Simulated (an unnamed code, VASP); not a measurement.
**One calculation of TiNi, two programs**

INCAR

```
SYSTEM = TiNi
PREC = Accurate
ENCUT = 520
EDIFF = 1E-7
ISMEAR = -1
SIGMA = 0.05
LREAL = .FALSE.
LASPH = .TRUE.
NELM = 120
ALGO = Normal
ISIF = 2
LWAVE = .FALSE.
LCHARG = .TRUE.
ISPIN = 2
MAGMOM = 1 1 1 1 1 1
LORBIT = 11
LMAXMIX = 4
GGA = PE
LELF = .TRUE.
LVHAR = .TRUE.
NBANDS = 46
```

KPOINTS

```
regular mesh
0
G
  7 7 6
  0 0 0
```

The input POSCAR:

```
TiNi
1.0
    4.5038315989      0.0000000000      0.0000000000
   -2.2519157994      3.9004325790      0.0000000000
    0.0000000000      0.0000000000      4.7551420000
Ni Ti
3 3
Direct
    0.6666666667      0.3333333333      0.6534630000
    0.3333333333      0.6666666667      0.6534630000
    0.0000000000      0.0000000000      0.2142340000
    0.3333333333      0.6666666667      0.1472460000
    0.6666666667      0.3333333333      0.1472460000
    0.0000000000      0.0000000000      0.7243470000
```

The input input.yaml:

```yaml
crystal:
  lattice:
    - [4.5038315989, 0.0, 0.0]
    - [-2.2519157994, 3.900432579, 0.0]
    - [0.0, 0.0, 4.755142]
  atoms:
    - { symbol: Ni, position: [0.6666666667, 0.3333333333, 0.653463], spin: 1.0 }
    - { symbol: Ni, position: [0.3333333333, 0.6666666667, 0.653463], spin: 1.0 }
    - { symbol: Ni, position: [0.0, 0.0, 0.214234], spin: 1.0 }
    - { symbol: Ti, position: [0.3333333333, 0.6666666667, 0.147246], spin: 1.0 }
    - { symbol: Ti, position: [0.6666666667, 0.3333333333, 0.147246], spin: 1.0 }
    - { symbol: Ti, position: [0.0, 0.0, 0.724347], spin: 1.0 }
hamiltonian:
  xc: pbe
  pseudopotentials: { kind: paw }
magnetization:
  spin_polarized: true
kpoints:
  mp_grid: { grid: [7, 7, 6] }
scf:
  occupations: { method: fermi_dirac, width: 0.05 }
output:
  forces: true
  stress: true
  eigenvalues: true
```

The cell comes from a database or a generator and needn't be the stable form of this composition.

Alike in both runs: task single point; functional PBE; k mesh 7 × 7 × 6; occupations fermi-dirac, width 0.05 eV; collinear spin, ferromagnetic start.

|  | VASP | unnamed code |
| --- | --- | --- |
| version | VASP 6.6.1 | unnamed code |
| potentials or method | VASP PAW PBE potentials, release 64 (Ni, Ti_sv) | unnamed-code PAW |
| plane-wave cutoff (eV) | 520 | 420 |
| valence electrons in the cell | 66 | 90 |

VASP gave:

| Quantity | Value |
| --- | --- |
| gap on the k mesh at the Fermi level (eV) | none |
| pressure (GPa) | 0.5 |
| largest component of the traceless stress (GPa) | 1.12 |
| rms of the force components (eV/Å) | 0.029 |
| net moment per atom (μB) | 0.00 |

Task: Which values does the unnamed code return?

Result: gap on the k mesh at the Fermi level (eV): none; pressure (GPa): 0.7; largest component of the traceless stress (GPa): 1.07; rms of the force components (eV/Å): 0.028; net moment per atom (μB): 0.00.

Atom by atom the forces differ by 0.003 eV/Å (rms over components). A gap of «none» marks a metal or a gap that the smearing closes. The two sets of potentials don't hold the same shells in valence.

Caveats: the starting moments weren't kept (unnamed code).

How long it took:

- unnamed code: 50 s of wall time on 2 threads of an Intel Xeon at 2.5 GHz (Skylake/Cascade Lake), started by `dft run input.yaml --threads 2 --pin off --max-ram 5120MiB --backend cpu --events-out ev --progress --plain --runs-dir out`.

Each time is that of a single run on a shared host, so it is rough. A time includes anything else that the run computed. The unnamed code was a development build.
